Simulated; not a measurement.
# SnPt (P6_3/mmc): band structure with HSE03

Aim: the band structure of SnPt with HSE03.

All numbers are computed with an electronic-structure code; they aren't measurements. Logs are shortened: lines on timing, memory, paths and dates and some standing lists are left out, and cuts for length are marked.

## (1) Starting point

Symmetry: P6_3/mmc, No. 194, hexagonal system. The conventional cell has a = 4.101 Å, b = 4.101 Å, c = 5.441 Å, α = 90.00°, β = 90.00°, γ = 120.00°. Around Pt (site symmetry -3m) lie 2 Pt at 2.72 Å and 6 Sn at 2.73 Å. Around Sn (site symmetry -6m2) lie 6 Pt at 2.73 Å.

## (2) Band structure, HSE03

Contents of input.yaml:

```yaml
crystal:
  lattice:
    - [4.1014, 0.0, 0.0]
    - [-2.0507, 3.5519165911, 0.0]
    - [0.0, 0.0, 5.4405]
  atoms:
    - { symbol: Pt, position: [0.0, 0.0, 0.5] }
    - { symbol: Pt, position: [0.0, 0.0, 0.0] }
    - { symbol: Sn, position: [0.6666666667, 0.3333333333, 0.75] }
    - { symbol: Sn, position: [0.3333333333, 0.6666666667, 0.25] }
hamiltonian:
  xc: { exchange: pbe, correlation: pbe, exx: { coeff: 0.25, omega: 0.3 } }
  pseudopotentials: { kind: paw }
kpoints:
  mp_grid: { grid: [4, 4, 3] }
  band_path:
    path:
      - [[0.0, 0.0, 0.0], [0.5, 0.0, 0.0], [0.3333333333, 0.3333333333, 0.0], [0.0, 0.0, 0.0], [0.0, 0.0, 0.5], [0.5, 0.0, 0.5], [0.3333333333, 0.3333333333, 0.5], [0.0, 0.0, 0.5]]
      - [[0.5, 0.0, 0.5], [0.5, 0.0, 0.0]]
      - [[0.3333333333, 0.3333333333, 0.0], [0.3333333333, 0.3333333333, 0.5]]
    npoints: 4
scf:
  occupations: { method: fermi_dirac, width: 0.05 }
  n_extra_bands: 10
output:
  forces: true
  stress: true
  eigenvalues: true
  fatbands: false
  write_density: true
  write_potential: true
  elf: true
  volumetric_format: npy
```

Potentials or basis: built-in PAW.

Launch:

```
> dft run input.yaml --threads 2 --pin off --max-ram 5632MiB --backend cpu --events-out ev --progress --plain --runs-dir out
```

The program printed:

```text
Warning: output.stress: scf.convergence.dr2_threshold = 1e-7 eV (the SCF's general default) is looser than the 4e-10 eV advised for a printed stress (1e-10 eV for each atom of the cell: 4). What an SCF threshold leaves in a stress goes as its square root, and in the free energy as the threshold itself, and one threshold admits the most on a small cell: of the crystals measured, under no hybrid functional and no lock of the moments, on runs that ended without the residual-converged pass, on stresses that held no estimate of that error, the worst erred by over 100 MPa in a component at 1e-7 eV an atom and by under 5 at 1e-10. Set scf.convergence.dr2_threshold to 4e-10 eV or tighter. The threshold is an SCF's pass mark: one that does not reach it within its budget of iterations ends unconverged, or closes short of it on a stop that the run arms, and scf.convergence.dr2_threshold's page says what that costs each kind of run
Warning: output.stress: scf.exx.energy_threshold = 1e-6 eV is looser than the 4e-8 eV advised for a stress under a hybrid functional (1e-8 eV for each atom of the cell: 4). Every SCF of the exchange loop can meet its threshold on dr2 while the loop round them stops early: no threshold on dr2 bounds what that leaves in the stress. Set scf.exx.energy_threshold to 4e-8 eV or tighter. The threshold is the loop's pass mark: a loop that does not reach it within its budget of cycles ends unconverged, and scf.exx.energy_threshold's page has the law
Warning: RAYON_NUM_THREADS=2 ignored (pool sized by the plan → 2); use --threads N
scf.n_extra_bands = 10 over 32 filled bands (N_el = 64.0): the run solves 42 bands
Engine: dft, x86_64-unknown-linux-gnu
Pseudopotentials: kind: paw
Pseudopotential: Pt, paw, valence charge 18, recommended cutoff 420 eV (normal), Pt.paw
Pseudopotential: Sn, paw, valence charge 14, recommended cutoff 420 eV (normal), Sn.paw
Functional definition: unnamed
  parameter a_1 = 0.25
  parameter omega_1 = 0.3/angstrom
  exchange = pbe_x + (-a_1)*pbe_x_sr(omega_1) + a_1*exact_x_sr(omega_1)
  correlation = pbe_c
Crystal: 4 atoms, lattice volume = 79.256 Å³
Basis set: ecut = 420 eV, 1555 PW (Γ), exchange–correlation on 60×60×80 points (8 copies of the dense FFT grid, shifted against one another)
Bands: 42, of which v1, the nominal top of the filled ones, is band 32 counted from 1 (31 counted from 0)
Symmetry: 24 space group operations
Space group: P63/mmc (ITA 194), of the structure as read, at distance tolerance 4.3e-5 Å
k-points: 8 of 48
Non-local potential: Pt, projectors of the file, l = 0: 3, l = 1: 2, l = 2: 2, l = 3: 1
Non-local potential: Sn, projectors of the file, l = 0: 2, l = 1: 2, l = 2: 2, l = 3: 2
PAW form: soft (Blöchl's): semilocal exchange-correlation on the pseudo side does not see the compensation charge
PAW frozen core: Pt, regenerated for the run's functional, and the local potential with it (the file was generated under x = pbe(κ = 0.804, μ = 0.2195149727645171), c = pbe(β = 0.06672455060314922))
PAW frozen core: Sn, regenerated for the run's functional, and the local potential with it (the file was generated under x = pbe(κ = 0.804, μ = 0.2195149727645171), c = pbe(β = 0.06672455060314922))
PAW one-centre angular grid: Pt, 590 points (default); XC on 64 Gauss nodes
PAW one-centre angular grid: Sn, 590 points (default); XC on 64 Gauss nodes
Initial density: superposition of atomic densities (neutral atoms: chi_scale 0, normalization atom), corrected by the library's trained network
Initial wavefunctions: pseudopotential atomic-orbital guess
Functional: x = pbe(κ = 0.804, μ = 0.2195149727645171), c = pbe(β = 0.06672455060314922), warm-up for x = pbe(κ = 0.804, μ = 0.2195149727645171) + 0.25 (exact − pbe) at short range (hse, ω = 0.3 Å⁻¹), c = pbe(β = 0.06672455060314922)
SCF iter   1: F=—  HF=-37096.660056 eV  |F-HF|=—  |Δ(HF+E_count)|=         —  Δρ=4.47e-3  dr2=1.62e-2  ethr=1.77e-3  ⟨swp⟩=11.5  Hψ=1469  notcnv=0
preconditioner: auto → none  [insulator: Δε(μ)=0.307 eV  Ē_g=17.423 eV  σ=0.050 eV  W_gap=0.51  n_scr=22 (ndim 8)  ℏωp=28.9 eV  f_vac=0.011  D(μ)=1.34/eV (n_scr^D=2)]
SCF iter   2: F=—  HF=-37096.661475 eV  |F-HF|=—  |Δ(HF+E_count)|=   1.42e-3  Δρ=3.32e-3  dr2=1.49e-2  ethr=2.53e-5  ⟨swp⟩=4.6  Hψ=940  notcnv=0  defer=3
iter 3 solved again at ethr=3.24e-7 eV; its pass at ethr=2.33e-5 eV (dr2=2.08e-4 eV) is discarded
SCF iter   3: F=—  HF=-37096.658223 eV  |F-HF|=—  |Δ(HF+E_count)|=   3.25e-3  Δρ=9.32e-4  dr2=2.00e-4  ethr=3.24e-7  ⟨swp⟩=4.4  Hψ=1438  notcnv=0  defer=1
SCF iter   4: F=—  HF=-37096.658401 eV  |F-HF|=—  |Δ(HF+E_count)|=   1.78e-4  Δρ=1.34e-4  dr2=4.10e-6  ethr=3.12e-7  ⟨swp⟩=3.1  Hψ=691  notcnv=0  defer=1
SCF iter   5: F=—  HF=-37096.658408 eV  |F-HF|=—  |Δ(HF+E_count)|=   7.68e-6  Δρ=2.70e-5  dr2=2.27e-7  ethr=6.41e-9  ⟨swp⟩=4.0  Hψ=931  notcnv=0
SCF iter   6: F=—  HF=-37096.658409 eV  |F-HF|=—  |Δ(HF+E_count)|=   2.81e-7  Δρ=6.05e-6  dr2=1.64e-8  ethr=3.54e-10  ⟨swp⟩=4.0  Hψ=807  notcnv=0
SCF iter   7: F=-37096.658409 eV  HF=-37096.658409 eV  |F-HF|=1.31e-10  |Δ(HF+E_count)|=   3.10e-9  Δρ=9.06e-7  dr2=1.81e-10  ethr=2.57e-11  ⟨swp⟩=3.0  Hψ=709  notcnv=0
SCF 1 converged in 7 iterations: F = -37096.658409 eV  dr2 = 1.81e-10
Initial density: handed on by an earlier stage of this run
Initial wavefunctions: those handed on with the density
Functional: x = pbe(κ = 0.804, μ = 0.2195149727645171) + 0.25 (exact − pbe) at short range (hse, ω = 0.3 Å⁻¹), c = pbe(β = 0.06672455060314922)
Exchange kernel: α = 0.2500, screened, ω = 0.3000 Å⁻¹, Wigner–Seitz truncation, v(0) = 502.5203 eV·Å³, q-mesh 4×4×3, nearest image of the exchange supercell L = 16.32 Å, pair-density grid 18×18×24, without the augmentation charges, whose exchange is taken in its separable form by FFT convolution over the k-point mesh (sized by the pseudopotential files, 24×24×40 at the most), smooth part of the exact exchange by density-matrix convolution
Frozen-core exchange: fock
iter 1 solved again at ethr=2.24e-4 eV; its pass at ethr=1.00e-1 eV (dr2=1.43e-1 eV) is discarded
SCF iter   1: F=—  HF=-37109.813363 eV  |F-HF|=—  |Δ(HF+E_count)|=         —  Δρ=1.13e-2  dr2=1.67e-1  ethr=2.24e-4  ⟨swp⟩=4.2  Hψ=1516  notcnv=0
preconditioner: auto → none  [insulator: Δε(μ)=0.431 eV  Ē_g=19.195 eV  σ=0.050 eV  W_gap=0.52  n_scr=22 (ndim 8)  ℏωp=28.9 eV  f_vac=0.012  D(μ)=1.34/eV (n_scr^D=2)]
SCF iter   2: F=—  HF=-37109.794332 eV  |F-HF|=—  |Δ(HF+E_count)|=   1.90e-2  Δρ=9.25e-3  dr2=1.08e-1  ethr=2.24e-4  ⟨swp⟩=4.1  Hψ=878  notcnv=0
SCF iter   3: F=—  HF=-37109.771391 eV  |F-HF|=—  |Δ(HF+E_count)|=   2.29e-2  Δρ=2.49e-3  dr2=2.90e-3  ethr=1.45e-4  ⟨swp⟩=3.0  Hψ=793  notcnv=0
SCF iter   4: F=—  HF=-37109.779573 eV  |F-HF|=—  |Δ(HF+E_count)|=   8.18e-3  Δρ=9.48e-4  dr2=9.38e-4  ethr=2.82e-6  ⟨swp⟩=4.0  Hψ=814  notcnv=0
SCF iter   5: F=-37109.779338 eV  HF=-37109.779341 eV  |F-HF|=2.47e-6  |Δ(HF+E_count)|=   2.32e-4  Δρ=8.54e-5  dr2=7.89e-6  ethr=1.37e-6  ⟨swp⟩=3.0  Hψ=658  notcnv=0
SCF 2 stopped early in 5 iterations: F = -37109.779338 eV  dr2 = 7.89e-6
hybrid outer 1: dexx = +8.873e-3 eV, tail = 9.08e-5 eV
Exchange kernel: α = 0.2500, screened, ω = 0.3000 Å⁻¹, Wigner–Seitz truncation, v(0) = 502.5203 eV·Å³, q-mesh 4×4×3, nearest image of the exchange supercell L = 16.32 Å, pair-density grid 18×18×24, without the augmentation charges, whose exchange is taken in its separable form by FFT convolution over the k-point mesh (sized by the pseudopotential files, 24×24×40 at the most), smooth part of the exact exchange by density-matrix convolution
Frozen-core exchange: fock
SCF iter   1: F=—  HF=-37109.779127 eV  |F-HF|=—  |Δ(HF+E_count)|=         —  Δρ=1.09e-4  dr2=3.42e-6  ethr=7.09e-7  ⟨swp⟩=5.9  Hψ=843  notcnv=0
preconditioner: auto → none  [insulator: Δε(μ)=0.382 eV  Ē_g=19.175 eV  σ=0.050 eV  W_gap=0.51  n_scr=22 (ndim 8)  ℏωp=28.9 eV  f_vac=0.011  D(μ)=1.30/eV (n_scr^D=2)]
SCF iter   2: F=—  HF=-37109.779127 eV  |F-HF|=—  |Δ(HF+E_count)|=   9.74e-8  Δρ=3.60e-5  dr2=3.33e-7  ethr=4.70e-9  ⟨swp⟩=4.1  Hψ=960  notcnv=0
SCF iter   3: F=—  HF=-37109.779127 eV  |F-HF|=—  |Δ(HF+E_count)|=   5.51e-7  Δρ=1.80e-5  dr2=7.48e-8  ethr=4.34e-10  ⟨swp⟩=4.6  Hψ=871  notcnv=0  defer=2
SCF iter   4: F=-37109.779127 eV  HF=-37109.779127 eV  |F-HF|=3.83e-9  |Δ(HF+E_count)|=   2.75e-8  Δρ=5.67e-6  dr2=7.06e-9  ethr=1.12e-10  ⟨swp⟩=2.4  Hψ=646  notcnv=0
SCF 3 converged in 4 iterations: F = -37109.779127 eV  dr2 = 7.06e-9
  Residual-converged pass: ⟨swp⟩=3.6  Hψ=794  notcnv=0  max |occ|·‖R‖ = 2.4e-6 eV (tolerance 2.4e-6 eV)  dr2=6.61e-9  dr2_onsite=1.26e-9  max |Δocc| = 5.2e-12
hybrid outer 2: dexx = +1.014e-6 eV, tail = 4.58e-8 eV, Δε = 5.72e-3 eV (about 1.90e-4 eV left of the loop's levels)
NSCF: frozen V_eff on 39 k-points
hybrid SCF converged: 2 outer / 9 inner (+7 warm-up), last move |dexx| = 1.01e-6 eV, tail = 4.58e-8 eV
Stability not checked: this state was not tested for a lower state beside it, because the functional holds exact exchange (a hybrid, or Hartree-Fock), whose exchange loop this test does not read (fock_operator; see scf.lower_state_search)
Free energy (F): -37109.779128 eV
Frozen-core exchange: fock
Harris-Foulkes:  -37109.779128 eV  (|F-HF|=3.83e-9)
Internal energy: -37109.769593 eV  (E = F + TS)
E sigma→0 (E₀):  -37109.774360 eV
Entropy (-TS):   -0.009535 eV (-2.384 meV/atom)
Fermi energy:    16.516856 eV
--- Per-component energies (eV) ---
  E_band       = -649.831347
  E_kinetic    = 1657.637132
  E_local      = -5442.940233  (includes V_loc(G=0)·N_el)
  E_nonlocal   = 337.101433
  E_hartree    = 2517.109231
  E_xc         = -1031.042763
  E_vxc        = -642.040557  (∫ρ·V_xc dr)
  E_exx        = -190.421899  (= α·E_x^exact, valence–valence)
  E_paw        = -27271.440577  (= ΣΔE_a)
  E_vpaw       = -1212.960790  (= ΣTr[D̂ρ^β])
  E_aug_tail   = 0.000425  (compensation charges beyond the density's cutoff)
  E_ewald      = -7682.188864
  E_core_change = -3.583474  (= ΣΔE_core)
  E_smearing   = -0.009535  (= −TS)
  E_closure    = -0.000004  (closes the sum)
  Σ components = -37109.779128   (vs F -37109.779128, Δ=0.00e0)
--- Forces (eV/Å), atoms counted from 1 ---
  atom   1  Pt     0.00000000    -0.00000000    -0.00000000
  atom   2  Pt     0.00000000    -0.00000000    -0.00000000
  atom   3  Sn     0.00000000    -0.00000000     0.00000000
  atom   4  Sn     0.00000000     0.00000000    -0.00000000
  max |Σ_I F_I| component: 4.63e-18 eV/Å
--- Stress (GPa, compression-positive) ---
        3.110528      -0.000000       0.000000
        0.000000       3.110528       0.000000
        0.000000       0.000000       3.708972
  P = ⅓ Tr σ = 3.3100 GPa (33.100 kbar)
--- Band table (eV; the first three rows and the last of 8) ---
  k-point 0: bands = ["-86.5982", "-86.5807", "-39.8069", "-39.5422", "-39.5422", "-39.5099", "-39.5099", "-39.4328", "-7.4354", "-7.4354", "-7.3769", "-7.3769", "-7.3729", "-7.3555", "-7.3555", "-7.3548", "-7.3321", "-7.3321", "3.8081", "9.4029", "9.4355", "9.8434", "10.1665", "10.1665", "11.2751", "11.2751", "12.3742", "12.3742", "13.7706", "13.7706", "17.7932", "18.3094", "18.3094", "20.5268", "21.6900", "22.1759", "22.1759", "23.1102", "23.5741", "23.5741", "25.9220", "25.9911"]
  k-point 1: bands = ["-86.5938", "-86.5851", "-39.7144", "-39.5342", "-39.5342", "-39.5274", "-39.5180", "-39.5180", "-7.4155", "-7.4155", "-7.3834", "-7.3834", "-7.3676", "-7.3586", "-7.3553", "-7.3553", "-7.3464", "-7.3464", "4.5246", "6.5232", "10.6772", "10.6772", "10.6855", "11.6646", "11.6646", "11.7389", "11.8082", "11.8082", "12.7554", "12.7554", "16.9782", "19.2923", "19.7780", "19.7780", "21.6673", "21.6673", "21.8634", "23.8268", "23.8268", "23.8378", "24.7659", "24.7869"]
  k-point 2: bands = ["-86.5982", "-86.5807", "-39.8070", "-39.5419", "-39.5417", "-39.5105", "-39.5104", "-39.4325", "-7.4280", "-7.4173", "-7.3925", "-7.3727", "-7.3595", "-7.3578", "-7.3469", "-7.3447", "-7.3365", "-7.3363", "4.7274", "8.0204", "9.7319", "10.2239", "10.4256", "10.7623", "11.4766", "12.0058", "12.2350", "12.5999", "13.6562", "13.7745", "14.5809", "16.5189", "17.0930", "19.2712", "20.8163", "21.8869", "22.6538", "23.6304", "24.1476", "24.1723", "24.9413", "26.1648"]
  k-point 7: bands = ["-86.5940", "-86.5852", "-39.7143", "-39.5339", "-39.5338", "-39.5269", "-39.5186", "-39.5186", "-7.4211", "-7.4041", "-7.4015", "-7.3711", "-7.3623", "-7.3511", "-7.3437", "-7.3429", "-7.3297", "-7.3278", "6.8123", "7.3754", "9.7182", "10.3334", "10.5129", "11.1759", "11.3040", "12.0667", "12.4227", "12.4868", "12.7864", "12.9930", "13.9342", "15.1931", "15.3961", "16.8584", "20.3357", "22.5772", "23.7540", "24.0345", "25.0672", "25.5357", "25.9096", "27.7619"]
```

It took 6.3 min on 2 threads of Intel Xeon Platinum 8259CL at 2.50GHz (Skylake/Cascade Lake), shared host; peak memory 1.1 GiB.

Results:

```
Free energy            : -37109.7791 eV
Pressure               : 3.3 GPa
Band gap on the k mesh : none (metal or under the smearing width)
```

Stress tensor (GPa, compression positive):
```
3.11 0.00 0.00
0.00 3.11 0.00
0.00 0.00 3.71
```

Levels at the corners of the path, in eV from the Fermi level:
| point | band 29 | band 30 | band 31 | band 32 | band 33 | band 34 | band 35 | band 36 |
| --- | --- | --- | --- | --- | --- | --- | --- | --- |
| Γ | -2.75 | -2.75 | 1.28 | 1.79 | 1.79 | 4.01 | 5.17 | 5.66 |
| M | -2.94 | -2.74 | -2.38 | -2.18 | -1.78 | 1.18 | 2.97 | 5.43 |
| K | -2.98 | -2.86 | -2.86 | -1.29 | 0.42 | 0.42 | 2.60 | 2.60 |
| Γ | -2.75 | -2.75 | 1.28 | 1.79 | 1.79 | 4.01 | 5.17 | 5.66 |
| A | -4.39 | -4.39 | 1.26 | 1.26 | 4.35 | 4.35 | 4.35 | 4.35 |
| L | -3.70 | -3.70 | -3.31 | -3.31 | 1.62 | 1.62 | 3.76 | 3.76 |
| H | -4.14 | -4.14 | -1.88 | -1.88 | -1.59 | -1.59 | 6.79 | 6.79 |
| A | -4.39 | -4.39 | 1.26 | 1.26 | 4.35 | 4.35 | 4.35 | 4.35 |
| L | -3.70 | -3.70 | -3.31 | -3.31 | 1.62 | 1.62 | 3.76 | 3.76 |
| M | -2.94 | -2.74 | -2.38 | -2.18 | -1.78 | 1.18 | 2.97 | 5.43 |
| K | -2.98 | -2.86 | -2.86 | -1.29 | 0.42 | 0.42 | 2.60 | 2.60 |
| H | -4.14 | -4.14 | -1.88 | -1.88 | -1.59 | -1.59 | 6.79 | 6.79 |

Caveat: the k mesh is coarse (spacing up to 0.44 Å⁻¹), so the values aren't converged, least of all with exact exchange; spin-orbit coupling is left out, which moves the levels of the heavy elements; the PAW data sets come from PBE, with cores solved anew for the run's functional, which leaves a small shift of forces and pressure; the thresholds are loose for stress.
